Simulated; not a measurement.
**FeAgO2 (R-3m): exchange couplings and spin waves by the force theorem**

All numbers below come from DFT, PBE, PAW with the program's default frozen-core files, scalar-relativistic.

Command: `dft run input.yaml --threads 2 --pin off --max-ram 6144MiB --backend cpu --events-out ev --progress --plain --runs-dir out`

```yaml
crystal:
  lattice:
    - [1.51955, 0.8773126015, 6.1966666667]
    - [-1.51955, 0.8773126015, 6.1966666667]
    - [0.0, -1.7546252031, 6.1966666667]
  atoms:
    - { symbol: Fe, position: [0.5, 0.5, 0.5], spin: 3.7 }
    - { symbol: Ag, position: [0.0, 0.0, 0.0] }
    - { symbol: O, position: [0.1112, 0.1112, 0.1112], spin: 0.3 }
    - { symbol: O, position: [0.8888, 0.8888, 0.8888], spin: 0.3 }
magnetization:
  spin_polarized: true
kpoints:
  mp_grid: { grid: [12, 12, 12] }
  band_path:
    path:
      - [0.0, 0.0, 0.0]
      - [0.5, 0.5, 0.5]
      - [0.8199704183, 0.1800295817, 0.5]
      - [0.5, -0.1800295817, 0.1800295817]
      - [0.5, 0.0, 0.0]
      - [0.0, 0.0, 0.0]
      - [0.3400147908, -0.3400147908, 0.0]
      - [0.6599852092, 0.0, 0.3400147908]
      - [0.5, 0.0, 0.5]
    npoints: 8
scf:
  occupations: { method: fermi_dirac, width: 0.05 }
  lower_state_search: "off"
hamiltonian:
  xc: pbe
  pseudopotentials: { kind: paw }
output:
  eigenvalues: false
  eigenstates:
    nscf_kmesh: { grid: [12, 12, 12] }
    top_band: c42
    exchange_couplings: { magnetic: [{ species: Fe }] }
```

Output:

```
settings of this run that can trade accuracy for cost: output.eigenvalues: false. Do not mix this run's numbers with those of runs without the same settings; the input reference describes each key
basis.fft_grid_basis auto: the FFT boxes are laid along the combinations [[1, 0, -1], [0, 1, -1], [0, 0, 1]] of the cell's own vectors, 3.039, 3.039 and 6.440 Å long. The dense box has 24×24×45 points. Along the cell's own vectors, as sized, it would have 45×45×45, 3.52 times as many. Of the 12 symmetry operations that the crystal satisfies within crystal.symmetry.tolerance (time reversal apart; o …
Engine: dft
Pseudopotentials: kind: paw
Pseudopotential: Fe, paw, valence charge 16, recommended cutoff 420 eV (normal), Fe.paw
Pseudopotential: Ag, paw, valence charge 19, recommended cutoff 420 eV (normal), Ag.paw
Pseudopotential: O, paw, valence charge 6, recommended cutoff 420 eV (normal), O.paw
Functional definition: PBE
  parameter kappa = 0.804
  parameter beta = 0.06672455060314922
  exchange = pbe_x(kappa = kappa, mu = beta*pi^2/3)
  correlation = pbe_c(beta = beta)
Crystal: 4 atoms, lattice volume = 49.565 Å³
Basis set: ecut = 420 eV, 951 PW (Γ), FFT grids on a1−a3, a2−a3, a3
Bands: 31, of which v1, the nominal top of the filled ones, is band 24 counted from 1 (23 counted from 0)
Symmetry: 12 space group operations
Space group: R-3m (ITA 166), of the structure as read, at distance tolerance 3.7e-5 Å
Magnetic group: BNS 166.97 (UNI 1327), of the structure as read, at distance tolerance 3.7e-5 Å
k-points: 189 of 1728
Non-local potential: Fe, projectors of the file, l = 0: 3, l = 1: 2, l = 2: 3, l = 3: 1
Non-local potential: Ag, projectors of the file, l = 0: 3, l = 1: 2, l = 2: 2, l = 3: 1
Non-local potential: O, projectors of the file, l = 0: 2, l = 1: 2, l = 2: 1
PAW form: soft (Blöchl's): semilocal exchange-correlation on the pseudo side does not see the compensation charge
PAW one-centre angular grid: Fe, 590 points (default); XC on 64 Gauss nodes
PAW one-centre angular grid: Ag, 590 points (default); XC on 64 Gauss nodes
PAW one-centre angular grid: O, 110 points (default); XC on 64 Gauss nodes
Initial density: superposition of atomic densities (chi_scale 0.1, normalization cell, long waves kept (reshape's long-wave potential 0.59 eV rms))
Starting moments: Σ|m| = 4.3 μB on 3 of 4 sites
Initial wavefunctions: pseudopotential atomic-orbital guess
Functional: x = pbe(κ = 0.804, μ = 0.2195149727645171), c = pbe(β = 0.06672455060314922)
SCF iter   1: F=—  HF=-13204.868402 eV  |F-HF|=—  |Δ(HF+E_count)|=         —  Δρ=1.23e-1 (↑6.35e-2 ↓1.23e-1)  dr2=1.16e1  dr2_m=1.48e0  M=2.672 μB ∫|m|=2.680 μB  β_m=0.30  ethr=3.10e-3  ⟨swp⟩=5.7  Hψ=41722  notcnv=0
preconditioner: auto → Kerker (q_TF=auto, 2.704 Å⁻¹)  [metal: Δε(μ)=0.005 eV  Ē_g=11.647 eV  σ=0.050 eV  W_gap=0.02  n_scr=16 (ndim 8)  ℏωp=29.4 eV  f_vac=0.000  D(μ)=3.98/eV (n_scr^D=42)]
[...]
iter 23 met the thresholds in force, and the SCF goes on: an eigenvalue changes by 0.89 meV, over its tolerance of 0.50 meV (output.eigenvalues, Limitations)
SCF iter  23: F=-13204.019285 eV  HF=-13204.019285 eV  |F-HF|=3.28e-8  |Δ(HF+E_count)|=   8.02e-8  Δρ=4.77e-6 (↑3.25e-6 ↓4.77e-6)  dr2=3.87e-8  dr2_m=1.55e-9  M=4.684 μB ∫|m|=4.688 μB  β_m=0.80  ethr=2.13e-10  ⟨swp⟩=6.6  Hψ=32930  notcnv=0
SCF iter  24: F=-13204.019285 eV  HF=-13204.019285 eV  |F-HF|=3.89e-9  |Δ(HF+E_count)|=   3.92e-9  Δρ=3.23e-6 (↑1.83e-6 ↓3.23e-6)  dr2=6.57e-9  dr2_m=1.52e-9  M=4.684 μB ∫|m|=4.688 μB  ethr=8.24e-11  ⟨swp⟩=1.0  Hψ=30928  notcnv=0
SCF 1 converged in 24 iterations: F = -13204.019285 eV  dr2 = 6.57e-9
[...]
Exchange couplings: 5 of 8 parts done
Exchange couplings: 6 of 8 parts done
Exchange couplings: 7 of 8 parts done
SCF converged after 24 iterations
an eigenvalue changed by more than its tolerance at an iteration that met the thresholds in force, so the SCF went on 1 time: the last check found none over its tolerance
Magnetization: 4.6843 μB (25.8422 up, 21.1578 down)
Absolute magnetization: 4.6880 μB (∫|ρ↑−ρ↓|, with the PAW one-centre terms)
Spin contamination: 0.0227 ħ² per cell (⟨S²⟩ above its minimum at these occupations)
Per-site moments (μB) at R_I (Å): [(3.6537502214473556, 0.8395088540286848), (0.04791611396639926, 0.8527233000045858), (0.2853705252012751, 0.8395088540286848), (0.2853705252012754, 0.8395088540286855)]
Free energy (F): -13204.019285 eV
Harris-Foulkes:  -13204.019285 eV  (|F-HF|=3.89e-9)
Internal energy: -13203.993571 eV  (E = F + TS)
E sigma→0 (E₀):  -13204.006428 eV
Entropy (-TS):   -0.025715 eV (-6.429 meV/atom)
Fermi energy:    12.000770 eV
--- Per-component energies (eV) ---
  E_band       = -633.235807
  E_kinetic    = 1212.187274
  E_local      = -5792.408370  (includes V_loc(G=0)·N_el)
  E_nonlocal   = 403.993581
  E_hartree    = 2446.540023
  E_xc         = -445.640738
  E_vxc        = -568.734582  (∫ρ·V_xc dr)
  E_paw        = -5585.418125  (= ΣΔE_a)
  E_vpaw       = -781.357948  (= ΣTr[D̂ρ^β])
  E_aug_tail   = 0.005656  (compensation charges beyond the density's cutoff)
  E_ewald      = -5443.252870
  E_smearing   = -0.025715  (= −TS)
  E_closure    = -0.000000  (closes the sum)
  Σ components = -13204.019285   (vs F -13204.019285, Δ=0.00e0)
--- Band table (eV; the first three rows and the last of 378) ---
  k-point 0 ↑: bands = ["-79.5198", "-78.7562", "-44.7488", "-44.7324", "-44.7324", "-43.0735", "-42.9438", "-42.9438", "-7.7444", "-6.3586", "4.0668", "5.6757", "5.6757", "6.6623", "7.8897", "7.8897", "8.0190", "8.0190", "8.4723", "8.6412", "8.6412", "8.6457", "9.4531", "9.4531", "12.2061", "12.2061", "13.0963", "17.4479", "18.9380", "22.8853", "27.4168"]
  k-point 1 ↑: bands = ["-79.5195", "-78.7559", "-44.7484", "-44.7352", "-44.7331", "-43.0730", "-42.9483", "-42.9450", "-7.6852", "-6.3573", "4.1435", "5.5955", "5.7204", "6.7635", "7.7749", "7.8423", "7.9631", "8.0651", "8.5415", "8.5582", "8.5752", "8.7146", "9.3107", "9.5516", "12.0121", "12.1524", "13.2670", "17.7211", "19.1071", "23.1094", "26.6884"]
  k-point 2 ↑: bands = ["-79.5185", "-78.7552", "-44.7473", "-44.7428", "-44.7349", "-43.0716", "-42.9606", "-42.9481", "-7.5182", "-6.3556", "4.3570", "5.4268", "5.8414", "6.9289", "7.4164", "7.6717", "7.8768", "8.2627", "8.3392", "8.4647", "8.6583", "8.8861", "9.1784", "9.7139", "11.5612", "12.0220", "13.6239", "18.4007", "19.5843", "23.7137", "25.2415"]
  k-point 188 ↓: bands = ["-79.4773", "-74.1689", "-43.0135", "-42.9092", "-42.9092", "-40.2709", "-40.2515", "-40.2515", "-7.1252", "-6.0453", "6.0172", "6.5401", "7.0900", "7.5546", "7.5546", "8.0112", "8.0112", "8.2416", "8.2416", "10.5908", "10.5908", "11.9696", "11.9696", "12.7186", "14.5643", "14.5643", "14.9085", "16.3884", "20.2881", "22.9616", "28.2517"]
settings of this run that can trade accuracy for cost: output.eigenvalues: false. Do not mix this run's numbers with those of runs without the same settings; the input reference describes each key
```

exchange_couplings.tsv:

```
# site	partner	cell_1	cell_2	cell_3	displacement_x_ang	displacement_y_ang	displacement_z_ang	distance_ang	coupling_mev
# format = dft-exchange-couplings/3
# nscf_kmesh_grid = 12 12 12
# n_bands = 66
# mesh_fermi_ev = 12.001
# occupation_method = fermi_dirac
# smearing_width_ev = 0.05
# xc_rung = gga
# a1_ang = 1.5195 0.87731 6.1967
# a2_ang = -1.5195 0.87731 6.1967
# a3_ang = 0 -1.7546 6.1967
# atom = 0 Fe magnetic 0.5 0.5 0.5 4.4953 8.4935 0.04774 -
# atom = 1 Ag relaxed 0 0 0 0.006336 0.0036827 2.3547e-05 -
# atom = 2 O relaxed 0.1112 0.1112 0.1112 0.092356 0.10403 0.0020825 -
# atom = 3 O relaxed 0.8888 0.8888 0.8888 0.092356 0.10403 0.0020825 -
# moments = constrained
# kernel_scale = 1.0006
# constrained_moments_mub = 3.65
# turning_moments_mub = 4.6864
# field_residual = 0.0016902
# moved_by_upper_bands = 7.4723e-05
# mean_field_moved_by_upper_bands = 2.7094e-05
# mean_field_temperature_k = 785.8
# mean_field_q_frac = 0 0 -0.5
# no_ordering_temperature = state_not_lowest
# no_stiffness = state_not_lowest
# whole_within_ang = 18.235
0	0	-1	0	1	-1.5195	-2.6319	-7.077e-12	3.0391	-23.977
0	0	-1	1	0	-3.0391	0	0	3.0391	-23.977
0	0	0	-1	1	1.5195	-2.6319	-7.077e-12	3.0391	-23.977
0	0	0	1	-1	-1.5195	2.6319	7.0628e-12	3.0391	-23.977
0	0	1	-1	0	3.0391	0	0	3.0391	-23.977
0	0	1	0	-1	1.5195	2.6319	7.0628e-12	3.0391	-23.977
0	0	-2	1	1	-4.5586	-2.6319	-7.077e-12	5.2639	-5.1693
0	0	-1	-1	2	0	-5.2639	-1.4154e-11	5.2639	-5.1693
0	0	-1	2	-1	-4.5586	2.6319	7.1054e-12	5.2639	-5.1693
0	0	1	-2	1	4.5586	-2.6319	-7.077e-12	5.2639	-5.1693
0	0	1	1	-2	0	5.2639	1.4154e-11	5.2639	-5.1693
0	0	2	-1	-1	4.5586	2.6319	7.1054e-12	5.2639	-5.1693
0	0	-2	0	2	-3.0391	-5.2639	-1.4154e-11	6.0782	4.7794
0	0	-2	2	0	-6.0782	0	0	6.0782	4.7794
0	0	0	-2	2	3.0391	-5.2639	-1.4154e-11	6.0782	4.7794
0	0	0	2	-2	-3.0391	5.2639	1.4154e-11	6.0782	4.7794
0	0	2	-2	0	6.0782	0	0	6.0782	4.7794
0	0	2	0	-2	3.0391	5.2639	1.4154e-11	6.0782	4.7794
[...]
```

magnon_bands.tsv:

```
# distance_inv_ang	q_1	q_2	q_3	is_on_mesh	least_cost_mev	mode	energy_mev	sense
# format = dft-magnon-bands/1
# nscf_kmesh_grid = 12 12 12
# whole_turn_by_bands_mev = 25.964
# magnetic_atoms = 0
# least_rotation_mev = -261
# least_rotation_q_frac = 0 0 -0.5
# least_rotation_pattern = 1 0
0	0	0	0	1	0	1	0	1
0.063373	0.0625	0.0625	0.0625	0	-0.508	1	-0.4336	1
0.12675	0.125	0.125	0.125	0	-1.9577	1	-1.671	1
0.19012	0.1875	0.1875	0.1875	0	-4.1304	1	-3.5255	1
0.25349	0.25	0.25	0.25	1	-6.6867	1	-5.7074	1
0.31686	0.3125	0.3125	0.3125	0	-9.2243	1	-7.8733	1
0.38024	0.375	0.375	0.375	0	-11.354	1	-9.6909	1
0.44361	0.4375	0.4375	0.4375	0	-12.763	1	-10.894	1
0.50698	0.5	0.5	0.5	1	-13.255	1	-11.314	1
0.67236	0.54	0.46	0.5	0	-21.897	1	-18.69	1
0.83774	0.57999	0.42001	0.5	0	-46.302	1	-39.521	1
1.0031	0.61999	0.38001	0.5	0	-81.334	1	-69.422	1
1.1685	0.65999	0.34001	0.5	0	-119.33	1	-101.85	1
1.3339	0.69998	0.30002	0.5	0	-155.67	1	-132.87	1
1.4993	0.73998	0.26002	0.5	0	-180.6	1	-154.15	1
1.6646	0.77997	0.22003	0.5	0	-188.72	1	-161.08	1
1.83	0.81997	0.18003	0.5	0	-187.62	1	-160.14	1
1.8739	0.77997	0.13502	0.46	0	-187.58	1	-160.1	1
1.9178	0.73998	0.090015	0.42001	0	-187.58	1	-160.11	1
1.9618	0.69998	0.045007	0.38001	0	-187.6	1	-160.13	1
2.0057	0.65999	0	0.34001	0	-187.61	1	-160.14	1
2.0496	0.61999	-0.045007	0.30002	0	-187.6	1	-160.13	1
2.0935	0.57999	-0.090015	0.26002	0	-187.58	1	-160.11	1
2.1374	0.54	-0.13502	0.22003	0	-187.58	1	-160.1	1
2.1813	0.5	-0.18003	0.18003	0	-187.62	1	-160.14	1
2.2744	0.5	-0.15753	0.15753	0	-188.2	1	-160.63	1
2.3674	0.5	-0.13502	0.13502	0	-192.75	1	-164.52	1
2.4605	0.5	-0.11252	0.11252	0	-201.96	1	-172.38	1
2.5535	0.5	-0.090015	0.090015	0	-214.87	1	-183.4	1
2.6466	0.5	-0.067511	0.067511	0	-229.89	1	-196.22	1
2.7396	0.5	-0.045007	0.045007	0	-244.9	1	-209.03	1
2.8327	0.5	-0.022504	0.022504	0	-256.54	1	-218.97	1
2.9257	0.5	0	0	1	-261	1	-222.78	1
3.0764	0.4375	0	0	0	-245.61	1	-209.64	1
3.2271	0.375	0	0	0	-208.6	1	-178.05	1
3.3778	0.3125	0	0	0	-163.28	1	-139.37	1
3.5285	0.25	0	0	1	-117.41	1	-100.21	1
[...]
```

In the table E = −Σ J e_i·e_j over ordered pairs, so positive J favours parallel moments; the file's long notes are left out. The flag state_not_lowest says that some rotation lowers the energy by these couplings, so the mean-field temperature in the header isn't an ordering temperature of this state, and negative spin-wave energies mark the unstable rotations. Convergence in k wasn't tested.

Site moments (μB): Fe1 3.65, Ag2 0.05, O3 0.29, O4 0.29. Cell moment 4.68 μB.

The magnetic group in the log treats spin as a scalar label, without spin–orbit coupling.

The runs typed with the search for lower states off end where their start leads. The magnetic state is the one that this cell and start allow. It needn't be the compound's measured order, which may need a larger cell or be absent.

It took 35 min on 2 threads of Arm Neoverse V1, on a shared host, peak memory 2.4 GiB.
